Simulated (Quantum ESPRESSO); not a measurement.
# LiMnAs under changes of volume

One of the cells (18.715 Å³/atom); the others are scaled copies at fixed shape and fractional positions:

```xyz
6
Lattice="4.2630 0.0000 0.0000 0.0000 4.2630 0.0000 0.0000 0.0000 6.1790" Properties=species:S:1:pos:R:3 pbc="T T T"
As    2.1315    0.0000    1.4953
As    0.0000    2.1315    4.6837
Mn    2.1315    2.1315    0.0000
Mn    0.0000    0.0000    0.0000
Li    2.1315    2.1315    3.0895
Li    0.0000    0.0000    3.0895
```

| Item | Value |
| --- | --- |
| Program | Quantum ESPRESSO 7.5 |
| Functional | LDA |
| Potentials or basis | GBRV 1.5 LDA |
| Cutoff | 612 eV |
| Density cutoff | 4898 eV |
| k mesh | 5 × 5 × 4 |
| Occupations | fermi-dirac, width 0.05 eV |
| Spin | collinear spin, ferromagnetic start |
| Starting moments | [0.0, 0.0, 4.0, 4.0, 0.0, 0.0] μB |

| volume (Å³/atom) | energy over the lowest point (meV/atom) | pressure (GPa) | moment (μB per cell) |
| --- | --- | --- | --- |
| 17.592 | 0.00 | -8.3 | 6.67 |
| 17.967 | 19.29 | -8.0 | 7.18 |
| 18.341 | 37.30 | -7.7 | 7.63 |
| 18.715 | 54.41 | -7.6 | 7.99 |
| 19.090 | 71.85 | -7.9 | 8.20 |
| 19.464 | ? | ? | ? |
| 19.838 | 109.50 | -8.5 | 8.54 |

Problem. What does the run at 19.464 Å³/atom give?

Solution. Energy over the lowest point 90.32 meV/atom; pressure -8.2 GPa; moment 8.37 μB per cell.

Worked out: A Birch-Murnaghan fit of order 3 (a polynomial in V^(-2/3)) to the other rows has no minimum within the range. It gives 90.04 meV/atom at 19.464 Å³/atom, against the run's 90.32, and -dE/dV = -8.0 GPa, against -8.2. A parabola through the other rows of the moment, of slope 0.395 μB per Å³/atom there, gives 8.42 μB, against the run's 8.37.

Energies are extrapolated to zero smearing.

Caveats: only a ferromagnetic start was run, and an antiferromagnetic order may lie lower in energy.

Timing: 7 timed runs behind this (LDA single point; inputs of 6 atoms) took 89 s to 1.8 min of wall time each (median 99 s), on 2 MPI ranks of Arm Neoverse V1. Launch command: `OMP_NUM_THREADS=1 mpirun -n 2 pw.x -nk 2 -in pw.in > pw.out`. The hosts were shared with other jobs, which can slow a run.
